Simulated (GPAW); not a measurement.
Runs of GPAW 26.7.0 on SiC (Moissanite 3C). Symmetry: F-43m, No. 216, cubic system. Conventional cell: a = 4.358 Å, b = 4.358 Å, c = 4.358 Å, α = 90.00°, β = 90.00°, γ = 90.00°. Si (site symmetry -43m) has 4 C at 1.89 Å as nearest neighbours. C (site symmetry -43m) is surrounded by 4 Si at 1.89 Å. 

| task | level | potentials or basis | cell | smearing | band path | band points | optimizer | fmax | max steps | gap on the mesh (eV) | pressure (GPa) |
| --- | --- | --- | --- | --- | --- | --- | --- | --- | --- | --- | --- |
| band structure | SCAN | GPAW PAW data sets (gpaw-data 1.2.1), pw | as given | fermi-dirac 0.05 eV | GXWKGLUWLK,UX | 100 | - | - | - | 1.70 | (a) |
| relaxation of cell and atoms | PBEsol+D3(BJ) | PAW data sets generated in the run's folder for this functional, pw | relaxed | fermi-dirac 0.05 eV | - | - | BFGS | 0.01 eV/Å | 40 | 1.23 | 0.0 |
| single point | PBEsol | PAW data sets generated in the run's folder for this functional, pw | as given | gaussian 0.1 eV | - | - | - | - | - | 1.24 | 1.0 |
| single point | PBEsol | PAW data sets generated in the run's folder for this functional, pw | as given | gaussian 0.02 eV | - | - | - | - | - | 1.24 | 1.0 |
| band structure | BLYP | PAW data sets generated in the run's folder for this functional, pw | as given | fermi-dirac 0.05 eV | GXWKGLUWLK,UX | 60 | - | - | - | 1.70 | 8.7 |
| band structure | PBEsol | PAW data sets generated in the run's folder for this functional, pw | as given | fermi-dirac 0.05 eV | GXWKGLUWLK,UX | 60 | - | - | - | 1.24 | 1.0 |

Alike in all rows: no spin polarisation; k mesh 10 × 10 × 10; cutoff (eV) 800.

Question: Estimate the missing entries.

Answer: (a) 0.2.

Caveats: the PAW data sets were made with another functional, which shifts forces and pressure a little (some runs); the real-space grid changes only in steps as the cell moves (some runs).

A k mesh can miss the band edges.

Runs at the PBE level aren't shown here.

Wall time of the runs with 2 atoms in the input: PBEsol single point (2 runs), 10 to 11 s each; PBEsol+D3(BJ) cell relaxation, 26 s; BLYP band structure, 39 s; PBEsol band structure, 39 s; SCAN band structure, 2.6 min. They ran on one thread of Arm Neoverse N1 or Intel Xeon Platinum 8488C (Sapphire Rapids). Each time covers all that its run computed. The hosts were shared with other jobs.
